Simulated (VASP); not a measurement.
# NiO2 (C2/m) in VASP: a series of runs

Runs on NiO2. Level: PBEsol+U. Tasks: single point.

Everything below comes from runs of VASP 6.6.1. Logs are shortened: lines on timing, memory, paths and dates and some standing lists are left out, and cuts for length are marked.

## 1. The structure

The structure is monoclinic, space group C2/m (No. 12). Conventional cell: a = 4.875 Å, b = 2.814 Å, c = 4.802 Å, α = 90.00°, β = 109.55°, γ = 90.00°. Ni (site symmetry 2/m) has 6 O at 1.92 to 1.95 Å as nearest neighbours. O (site symmetry m) has 3 Ni at 1.92 to 1.95 Å as nearest neighbours.

## 2. Single point, PBEsol+U, collinear spin, ferromagnetic start

Input file INCAR:

```
PREC = Accurate
ENCUT = 520
EDIFF = 1E-7
ISMEAR = 0
SIGMA = 0.05
LREAL = False
LASPH = True
NELM = 120
ALGO = Normal
ISIF = 2
LWAVE = False
LCHARG = False
ISPIN = 2
MAGMOM = 1 1 0 0 0 0
LORBIT = 11
LMAXMIX = 4
LDAU = True
LDAUTYPE = 2
LDAUL = 2 -1
LDAUU = 5.5 0
LDAUJ = 0 0
LDAUPRINT = 1
GGA = PS
NBANDS = 35
```

Input file KPOINTS:

```
regular mesh
0
Gamma
  9 9 5
```

Input file POSCAR:

```
NiO2
1.0
    0.8303798500     -1.4070497400      4.5253091800
    0.8303798500      1.4070497400      4.5253091800
   -3.2146394200      0.0000000000      9.0506183600
Ni O
2 4
Direct
    0.0000000000      0.0000000000      0.0000000000
    0.0000000000      0.0000000000      0.5000000000
    0.7380000000      0.7380000000      0.3775000000
    0.2620000000      0.2620000000      0.1225000000
    0.7380000000      0.7380000000      0.8775000000
    0.2620000000      0.2620000000      0.6225000000
```

Potentials or basis: VASP PAW PBE potentials, release 64 (Ni, O).

The run is started by

```console
cat potpaw_PBE.64/Ni/POTCAR potpaw_PBE.64/O/POTCAR > POTCAR
mpirun -np 1 vasp_std > vasp.out
```

OUTCAR:

```text
PREC = Accurate
   ENCUT = 520
   EDIFF = 1E-7
   ISMEAR = 0
   LREAL = False
   LASPH = True
   NELM = 120
   ISIF = 2
   ISPIN = 2
   LORBIT = 11
   GGA = PS

 ion  position               nearest neighbor table
   1  0.000  0.000  0.000-   5 1.92   5 1.92   4 1.92   4 1.92   3 1.95   6 1.95   2 2.81   2 2.81
                             2 2.81   2 2.81
   2  0.000  0.000  0.500-   3 1.92   3 1.92   6 1.92   6 1.92   4 1.95   5 1.95   1 2.81   1 2.81
                             1 2.81   1 2.81
   3  0.738  0.738  0.377-   2 1.92   2 1.92   1 1.95
   4  0.262  0.262  0.123-   1 1.92   1 1.92   2 1.95
   5  0.738  0.738  0.877-   1 1.92   1 1.92   2 1.95
   6  0.262  0.262  0.623-   2 1.92   2 1.92   1 1.95
[... 9 lines left out ...]
 A1 = (   0.8303798500,  -1.4070497400,   4.5253091800)
 A2 = (   0.8303798500,   1.4070497400,   4.5253091800)
 A3 = (  -4.8753991200,  -0.0000000000,   0.0000000000)

Analysis of symmetry for initial positions (statically):
=====================================================================
 Subroutine PRICEL returns following result:

  LATTYP: Found a base centered monoclinic cell.
 ALAT       =     4.8753991200
 B/A-ratio  =     0.5772039193
 C/A-ratio  =     0.9850025755
 COS(beta)  =    -0.3346992427
[... 12 lines left out ...]
 Subroutine GETGRP returns: Found  4 space group operations
 (whereof  4 operations were pure point group operations)
 out of a pool of  4 trial point group operations.

The static configuration has the point symmetry C_2h.

Analysis of symmetry for dynamics (positions and initial velocities):
=====================================================================
 Subroutine PRICEL returns following result:

  LATTYP: Found a base centered monoclinic cell.
 ALAT       =     4.8753991200
 B/A-ratio  =     0.5772039193
 C/A-ratio  =     0.9850025755
 COS(beta)  =    -0.3346992427
[... 12 lines left out ...]
 Subroutine GETGRP returns: Found  4 space group operations
 (whereof  4 operations were pure point group operations)
 out of a pool of  4 trial point group operations.

The dynamic configuration has the point symmetry C_2h.

Analysis of structural, dynamic, and magnetic symmetry:
=====================================================================
 Subroutine PRICEL returns following result:

  LATTYP: Found a base centered monoclinic cell.
 ALAT       =     4.8753991200
 B/A-ratio  =     0.5772039193
 C/A-ratio  =     0.9850025755
 COS(beta)  =    -0.3346992427
[... 12 lines left out ...]
 Subroutine GETGRP returns: Found  4 space group operations
 (whereof  4 operations were pure point group operations)
 out of a pool of  4 trial point group operations.

The overall configuration has the point symmetry C_2h.

 Subroutine INISYM returns: Found  4 space group operations
 (whereof  4 operations are pure point group operations),
 and found     2 'primitive' translations

----------------------------------------------------------------------------------------

                                     Primitive cell

  volume of cell :      31.0433

  direct lattice vectors                    reciprocal lattice vectors
     2.437699560 -1.407049740  0.000000000     0.205111412 -0.355353465  0.072852396
     2.437699560  1.407049740  0.000000000     0.205111412  0.355353465  0.072852396
    -1.607319710  0.000000000  4.525309180     0.000000000  0.000000000  0.220979376

  length of vectors
[... 153 lines left out ...]
  o =  0.5995  v =  0.5822  0.8131 -0.0000 -0.0000  0.0000  0.0000  0.0000  0.0000  0.0000  0.0000      0.0000  0.0000  0.0000  0.0000  0.0000  0.0000  0.0000  0.0000  0.0000  0.0000
  o =  0.9856  v =  0.0000  0.0000 -0.9874  0.0986  0.1239  0.0000  0.0000  0.0000  0.0000  0.0000      0.0000  0.0000  0.0000  0.0000  0.0000  0.0000  0.0000  0.0000  0.0000  0.0000
  o =  0.9856  v =  0.0000  0.0000  0.0000  0.0000  0.0000  0.0000  0.0000 -0.9873  0.0991  0.1245      0.0000  0.0000  0.0000  0.0000  0.0000  0.0000  0.0000  0.0000  0.0000  0.0000
  o =  0.9880  v = -0.8131  0.5822 -0.0000 -0.0000  0.0000  0.0000  0.0000  0.0000  0.0000  0.0000      0.0000  0.0000  0.0000  0.0000  0.0000  0.0000  0.0000  0.0000  0.0000  0.0000
  o =  0.9880  v =  0.0000  0.0000  0.0000  0.0000  0.0000 -0.8131  0.5822 -0.0000 -0.0000  0.0000      0.0000  0.0000  0.0000  0.0000  0.0000  0.0000  0.0000  0.0000  0.0000  0.0000
  o =  0.9883  v =  0.0000 -0.0000 -0.1582 -0.5895 -0.7921  0.0000  0.0000  0.0000  0.0000  0.0000      0.0000  0.0000  0.0000  0.0000  0.0000  0.0000  0.0000  0.0000  0.0000  0.0000
  o =  0.9883  v =  0.0000  0.0000  0.0000  0.0000  0.0000  0.0000 -0.0000 -0.1591 -0.5894 -0.7920      0.0000  0.0000  0.0000  0.0000  0.0000  0.0000  0.0000  0.0000  0.0000  0.0000

atom =   2  type =  1  l = 2

 onsite density matrix

spin component  1

  0.8563 -0.1839 -0.0000  0.0000  0.0000
 -0.1839  0.7311 -0.0000 -0.0000 -0.0000
 -0.0000 -0.0000  0.9857 -0.0013  0.0015
  0.0000 -0.0000 -0.0013  0.7367  0.1876
  0.0000 -0.0000  0.0015  0.1876  0.8484

spin component  2

  0.8562 -0.1840 -0.0000  0.0000  0.0000
 -0.1840  0.7310 -0.0000 -0.0000 -0.0000
 -0.0000 -0.0000  0.9857 -0.0013  0.0015
  0.0000 -0.0000 -0.0013  0.7365  0.1877
  0.0000 -0.0000  0.0015  0.1877  0.8483

 occupancies and eigenvectors

  o =  0.5965  v =  0.0000  0.0000  0.0000  0.0000  0.0000  0.0000  0.0000  0.0051  0.8017 -0.5977      0.0000  0.0000  0.0000  0.0000  0.0000  0.0000  0.0000  0.0000  0.0000  0.0000
  o =  0.5968  v =  0.0000  0.0000  0.0051  0.8017 -0.5977  0.0000  0.0000  0.0000  0.0000  0.0000      0.0000  0.0000  0.0000  0.0000  0.0000  0.0000  0.0000  0.0000  0.0000  0.0000
  o =  0.5992  v =  0.0000  0.0000  0.0000  0.0000  0.0000  0.5822  0.8131  0.0000 -0.0000 -0.0000      0.0000  0.0000  0.0000  0.0000  0.0000  0.0000  0.0000  0.0000  0.0000  0.0000
  o =  0.5995  v =  0.5822  0.8131  0.0000 -0.0000 -0.0000  0.0000  0.0000  0.0000  0.0000  0.0000      0.0000  0.0000  0.0000  0.0000  0.0000  0.0000  0.0000  0.0000  0.0000  0.0000
  o =  0.9856  v =  0.0000 -0.0000  0.9874 -0.0986 -0.1239  0.0000  0.0000  0.0000  0.0000  0.0000      0.0000  0.0000  0.0000  0.0000  0.0000  0.0000  0.0000  0.0000  0.0000  0.0000
  o =  0.9856  v =  0.0000  0.0000  0.0000  0.0000  0.0000  0.0000 -0.0000  0.9873 -0.0991 -0.1245      0.0000  0.0000  0.0000  0.0000  0.0000  0.0000  0.0000  0.0000  0.0000  0.0000
  o =  0.9880  v = -0.8131  0.5822  0.0000 -0.0000 -0.0000  0.0000  0.0000  0.0000  0.0000  0.0000      0.0000  0.0000  0.0000  0.0000  0.0000  0.0000  0.0000  0.0000  0.0000  0.0000
  o =  0.9880  v =  0.0000  0.0000  0.0000  0.0000  0.0000 -0.8131  0.5822  0.0000 -0.0000 -0.0000      0.0000  0.0000  0.0000  0.0000  0.0000  0.0000  0.0000  0.0000  0.0000  0.0000
  o =  0.9883  v =  0.0000  0.0000  0.1582  0.5895  0.7921  0.0000  0.0000  0.0000  0.0000  0.0000      0.0000  0.0000  0.0000  0.0000  0.0000  0.0000  0.0000  0.0000  0.0000  0.0000
  o =  0.9883  v =  0.0000  0.0000  0.0000  0.0000  0.0000  0.0000  0.0000  0.1591  0.5894  0.7920      0.0000  0.0000  0.0000  0.0000  0.0000  0.0000  0.0000  0.0000  0.0000  0.0000

 number of electron      43.9999993 magnetization      -0.0000717

 Free energy of the ion-electron system (eV)
  ---------------------------------------------------
  ext. energy  EPLUGINS =         0.00000000
  ---------------------------------------------------
  free energy    TOTEN  =       -30.90076876 eV

  energy without entropy =      -30.90076876  energy(sigma->0) =      -30.90076876

 E-fermi :   2.4908     XC(G=0): -11.2694

 val. band max:        2.1747719879   @ k =   0.0000   0.0000   0.2000
 cond. band min:       3.0959847556   @ k =   0.2222   0.2222   0.0000
 fundamental gap:      0.9212127677
 Fermi energy:         2.4907984982

 spin component 1

 k-point     1 :       0.0000    0.0000    0.0000
  band No.  band energies     occupation
      1     -16.3291      1.00000
      2     -14.6843      1.00000
      3     -14.5029      1.00000
      4     -14.3476      1.00000
      5      -4.0397      1.00000
      6      -3.9264      1.00000
[... 1769 lines left out ...]
     33      18.1538      0.00000
     34      18.7981      0.00000

 [... further k-points ...]

 [bands above 34 left out]

------------------------ aborting loop because EDIFF is reached ----------------------------------------

  FORCE on cell =-STRESS in cart. coord.  units (eV):
  Direction    XX          YY          ZZ          XY          YZ          ZX
  --------------------------------------------------------------------------------------
  -------------------------------------------------------------------------------------
  Total       -8.9402140     -8.4769771     -9.1151699      0.0000000      0.0000000      0.8895090
  in kB     -230.7069204   -218.7528473   -235.2217486      0.0000000      0.0000000     22.9542466
  external PRESSURE =    -228.2271721 kB  Pullay stress =       0.0000000 kB

 VOLUME and BASIS-vectors are now :
 -----------------------------------------------------------------------------
  energy-cutoff  :      520.00
  volume of cell :       62.09
      direct lattice vectors                 reciprocal lattice vectors
     0.830379850 -1.407049740  4.525309180     0.205111412 -0.355353465  0.072852396
     0.830379850  1.407049740  4.525309180     0.205111412  0.355353465  0.072852396
    -3.214639420  0.000000000  9.050618360    -0.205111412  0.000000000  0.037637292

 POSITION                                       TOTAL-FORCE (eV/Angst)
 -----------------------------------------------------------------------------------
      0.00000      0.00000      0.00000         0.000000     -0.000000      0.000000
     -1.60732      0.00000      4.52531         0.000000      0.000000      0.000000
      0.01211      0.00000     10.09596         0.217683      0.000000     -2.332024
      0.04133      0.00000      3.47996        -0.217683      0.000000      2.332024
     -1.59521      0.00000     14.62127         0.217683      0.000000     -2.332024
     -1.56599      0.00000      8.00527        -0.217683      0.000000      2.332024
 -----------------------------------------------------------------------------------
    total drift:                                0.000000      0.000000     -0.000000

  FREE ENERGIE OF THE ION-ELECTRON SYSTEM (eV)
  ---------------------------------------------------
  free  energy   TOTEN  =       -30.9007687614 eV

  energy  without entropy=      -30.9007687614  energy(sigma->0) =      -30.90076876

 total charge

# of ion       s       p       d       tot
------------------------------------------
    1        0.456   0.684   8.283   9.422
    2        0.456   0.684   8.283   9.422
    3        1.592   3.240   0.000   4.832
    4        1.592   3.240   0.000   4.832
    5        1.592   3.240   0.000   4.832
    6        1.592   3.240   0.000   4.832
--------------------------------------------------
tot          7.279  14.329  16.565  38.174

 magnetization (x)

# of ion       s       p       d       tot
------------------------------------------
    1        0.000   0.000   0.001   0.001
    2        0.000   0.000   0.001   0.001
    3       -0.000  -0.000   0.000  -0.000
    4       -0.000  -0.000   0.000  -0.000
    5       -0.000  -0.000   0.000  -0.000
    6       -0.000  -0.000   0.000  -0.000
--------------------------------------------------
tot          0.000  -0.001   0.001   0.000
```

Wall time 25 min (1 thread of Intel Xeon Platinum 8259CL at 2.50GHz (Skylake/Cascade Lake), shared host); peak memory 0.59 GiB.

Results:

```yaml
Free_energy: -30.9008 eV
Pressure: -22.8 GPa
Largest_force: 2.342 eV/Å
Band_gap_on_the_k_mesh: 0.92 eV
Net_moment: 0.00 μB per cell
Valence_electrons_inside_the_program's_atomic_spheres: Ni 9.42; O 4.83
```

Forces on the atoms (eV/Å):
```
Ni   0.000  0.000  0.000
Ni   0.000  0.000  0.000
O    0.218  0.000 -2.332
O   -0.218  0.000  2.332
O    0.218  0.000 -2.332
O   -0.218  0.000  2.332
```

Stress tensor (GPa, compression positive):
```
-23.07   0.00   2.30
  0.00 -21.88   0.00
  2.30   0.00 -23.52
```

Eigenvalues of the final occupation matrices:
```tsv
site	spin	trace	eigenvalues
site 1 d	1	4.16	0.60 0.60 0.99 0.99 0.99
site 1 d	2	4.16	0.60 0.60 0.99 0.99 0.99
site 2 d	1	4.16	0.60 0.60 0.99 0.99 0.99
site 2 d	2	4.16	0.60 0.60 0.99 0.99 0.99
```

Caveat: the PAW data sets were made with another functional, which shifts forces and pressure a little; an odd mesh through Γ misses points on the zone boundary, where band edges often lie. The state reached can hang on the start; a lower one may exist.

[end of part 1 of 2]
